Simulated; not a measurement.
# WSe2: other elements on the same sites

The task here is to estimate one member of a computed series from the others.

Program: an electronic-structure code. Level of theory: DFT PBEsol, scalar-relativistic, plane waves, PAW. These are calculated values, not measurements.

2 further runs of the same task are left out: 2 set aside as unsound or not needed.

## The starting structure

It takes space group P6_3/mmc (No. 194, hexagonal). Conventional cell: a = 3.271 Å, b = 3.271 Å, c = 13.224 Å, α = 90.00°, β = 90.00°, γ = 120.00°. Around W (site symmetry -6m2) lie 6 Se at 2.52 Å. Se (site symmetry 3m) is surrounded by 3 W at 2.52 Å.

As a file:

```xyz
6
Lattice="3.2711 0.0000 0.0000 -1.6355 2.8329 0.0000 0.0000 0.0000 13.2237" Properties=species:S:1:pos:R:3 pbc="T T T"
W     1.6355    0.9443    9.9178
W     0.0000    1.8886    3.3059
Se    0.0000    1.8886   11.5920
Se    1.6355    0.9443    4.9801
Se    0.0000    1.8886    8.2435
Se    1.6355    0.9443    1.6317
```

It goes back to an entry of the Materials Project.

This cell was relaxed beforehand with the same method: volume 20.42 Å³/atom, gap on the mesh 1.04 eV.

The first run:

Input file input.yaml:

```yaml
crystal:
  lattice:
    - [3.221626973, 0.0, 0.0]
    - [-1.6108134865, 2.7900108001, 0.0]
    - [0.0, 0.0, 13.0236887445]
  atoms:
    - { symbol: V, position: [0.6666666667, 0.3333333333, 0.75], spin: 2.0 }
    - { symbol: V, position: [0.3333333333, 0.6666666667, 0.25], spin: 2.0 }
    - { symbol: Se, position: [0.3333333333, 0.6666666667, 0.8766071965] }
    - { symbol: Se, position: [0.6666666667, 0.3333333333, 0.3766071965] }
    - { symbol: Se, position: [0.3333333333, 0.6666666667, 0.6233928035] }
    - { symbol: Se, position: [0.6666666667, 0.3333333333, 0.1233928035] }
basis:
  ecutwfc: 420
kpoints:
  mp_grid: { grid: [6, 6, 2] }
hamiltonian:
  xc: pbesol
scf:
  occupations: { method: gaussian, width: 0.1 }
  lower_state_search: "off"
output:
  forces: true
  stress: true
  eigenvalues: true
  populations: true
magnetization:
  spin_polarized: true
```

Launch:

```bash
dft run input.yaml --threads 1 --pin off --max-ram 2560MiB --backend cpu --events-out ev --progress --plain --runs-dir out
```

Steps of the session up to this table: Quick check of gap, pressure and forces (VSe2); A loose first relaxation (VSe2); Full relaxation (VSe2).

One of the session's tables, all rows but one given; the rest of the session is left out.

```
  swap  volume (Å³/atom)  a (Å)  b (Å)   c (Å)  ΔH_f (eV/atom)
  none             20.42  3.271  3.271  13.224          -0.595
Se → S             18.10  3.146  3.146  12.666          -0.910
W → Ta                 ?      ?      ?       ?               ?
 W → V             19.48  3.278  3.278  12.560          -0.729
```

**Question.** Estimate the row for W → Ta.

As computed: volume (Å³/atom): 21.95; a (Å): 3.416; b (Å): 3.416; c (Å): 13.033; ΔH_f (eV/atom): -0.835. In the column «volume (Å³/atom)» it is the highest.

Lengths are those of the computed cell. Gaps are Kohn-Sham gaps over the whole zone (d direct, i indirect). ΔH_f is taken against the elements in their standard states, computed with the same functional; temperature and zero-point motion are left out. Rows of earlier swaps come from the sessions before.

Limits of these values: Spin-orbit coupling is left out, which matters for the bands of W. Layers here are held mostly by dispersion, which this level lacks, so their spacing and the stiffness across them are unreliable there.

Cost: 8 timed runs behind this (inputs of 6 atoms) took 9.5 s to 2 min of wall time each (median 33 s), on one thread of various Arm Neoverse and Intel Xeon processors. Of these: PBEsol single point, 9.5 s; PBEsol cell relaxation (5 runs), 32 s to 2 min each. The times give a sense of scale, and aren't a controlled comparison. The hosts were shared, and the program was a development build.
